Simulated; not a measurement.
# GdZn under changes of volume

One of the cells (23.680 Å³/atom); the others are scaled copies at fixed shape and fractional positions:

```
CELL_PARAMETERS angstrom
3.61800 0.00000 0.00000
0.00000 3.61800 0.00000
0.00000 0.00000 3.61800
ATOMIC_POSITIONS crystal
Gd 0.00000 0.00000 0.00000
Zn 0.50000 0.50000 0.50000
```

| Quantity | Value |
| --- | --- |
| Program | unnamed code |
| Functional | PBE |
| Potentials or basis | built-in PAW |
| Cutoff | 420 eV (not typed: the program's choice for these potentials) |
| k mesh | 7 × 7 × 7 |
| Occupations | fermi-dirac, width 0.05 eV |
| Spin | collinear spin, ferromagnetic start |
| Starting moments | [7.0, 0.0] μB |

| volume (Å³/atom) | energy over the lowest point (meV/atom) | pressure (GPa) |
| --- | --- | --- |
| 22.259 | 10.49 | 3.2 |
| 22.732 | 3.32 | 1.8 |
| 23.206 | 0.00 | 0.6 |
| 23.680 | 0.10 | -0.5 |
| 24.153 | ? | ? |
| 24.627 | 9.24 | -2.4 |
| 25.100 | 17.67 | -3.2 |

Problem. What does the run at 24.153 Å³/atom give?

Solution. Energy over the lowest point 3.29 meV/atom; pressure -1.5 GPa.

Worked out: A Birch-Murnaghan fit of order 3 (a polynomial in V^(-2/3)) to the other rows has its minimum at 23.42 Å³/atom with B0 = V·E''(V) = 55 GPa and B' = 4.4. It gives 3.28 meV/atom at 24.153 Å³/atom, against the run's 3.29, and -dE/dV = -1.6 GPa, against -1.5.

Energies are extrapolated to zero smearing.

Caveats: without U or exact exchange the f levels are misplaced, which can close gaps and shift moments and volumes.

Time and hardware: 7 timed runs behind this (PBE single point; inputs of 2 atoms) needed 2.5 to 3.5 s of wall time each (median 3 s), on 2 threads of Arm Neoverse V1. Launch command: `dft run input.yaml --threads 2 --pin off --max-ram 5120MiB --backend cpu --events-out ev --progress --plain --runs-dir out`. The hosts were shared, so the times are rough. The program was a development build.
